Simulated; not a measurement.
Bulk crystal (SnS₂) after relaxation:

```
CELL_PARAMETERS angstrom
3.66851 0.00000 0.00000
-1.83425 3.17702 0.00000
0.00000 0.00000 11.65268
ATOMIC_POSITIONS crystal
Sn 0.33333 0.66667 0.62508
Sn 0.66667 0.33333 0.12508
S 0.66667 0.33333 0.75188
S 0.33333 0.66667 0.25188
S 0.00000 0.00000 0.99804
S 0.00000 0.00000 0.49804
```

Miller indices refer to the conventional cell of P6_3mc (No. 186), a = 3.669 Å, b = 3.669 Å, c = 11.653 Å, α = 90.00°, β = 90.00°, γ = 120.00°. The bulk's gap is 1.07 eV.

The (100) slab of 12 planes, 11.6 Å thick with 15 Å of vacuum as cut; outer planes SnS (top) and SnS (bottom).

The calculation used an electronic-structure code, DFT PBE+D3(BJ), scalar-relativistic, plane waves, PAW. Plane waves to 420 eV, a k mesh through Γ of 7×3×1 on the computed 24-atom cell and Gaussian smearing (0.05 eV); no spin polarisation. The cell repeats along c with a dipole correction in the vacuum.

With the atoms at the bulk's places:

```
Surface energy (mean of both faces) : 1.39 J/m²
Gap of the slab on the mesh         : none (metal or semimetal)
Work function                       : 5.99 eV
```

(1) What changes when all atoms relax within this surface cell and its symmetry?

An odd mesh misses points on the zone edge, so a gap read on it can be too wide. Gaps are read on the k points sampled, so a band crossing between them can be missed.

## Answers

(1) The energy falls by 0.132 J/m² a face, and the largest move is 1.06 Å.

For the relaxed slab, the surface energy (mean of both faces) is 1.26 J/m², the gap of the slab on the mesh is 0.28 eV and the bulk valence band top under the vacuum level is 6.06 eV. The bulk conduction band bottom under the vacuum level is 4.99 eV.

| plane (bottom to top) | atoms | spacing to next, bulk (Å) | relaxed (Å) | change (%) | rumpling (Å) |
| --- | --- | --- | --- | --- | --- |
| 1 | SnS | 1.059 | 1.093 | +3.2 | 0.177 |
| 2 | S2 | 1.059 | 1.224 | +15.6 | 0.168 |
| 3 | SnS | 1.059 | 1.005 | -5.1 | 0.052 |
| 4 | SnS | 1.059 | 1.108 | +4.6 | 0.013 |
| 5 | S2 | 1.059 | 1.059 | 0.0 | 0.117 |
| 6 | SnS | 1.059 | 1.028 | -3.0 | 0.019 |
| 7 | SnS | 1.059 | 1.059 | 0.0 | 0.019 |
| 8 | S2 | 1.059 | 1.108 | +4.6 | 0.117 |
| 9 | SnS | 1.059 | 1.005 | -5.1 | 0.012 |
| 10 | SnS | 1.059 | 1.224 | +15.6 | 0.052 |
| 11 | S2 | 1.059 | 1.093 | +3.2 | 0.168 |
| 12 | SnS |  |  |  | 0.176 |

The reference crystal is a form of SnS2, which isn't its usual structure.

Wall time of the runs, where recorded: PBE+D3(BJ) cell relaxation (6 atoms), 38 s on 4 threads; PBE+D3(BJ) single point (24 atoms), 1.9 min on 2 threads; PBE+D3(BJ) relaxation (24 atoms), 25 min on 2 threads. They ran on Arm Neoverse V2. Launch command of the longest: `dft run input.yaml --threads 2 --pin off --max-ram 5120MiB --backend cpu --events-out ev --progress --plain --runs-dir out`. Each time covers all that its run computed. The hosts were shared, and the program was a development build.
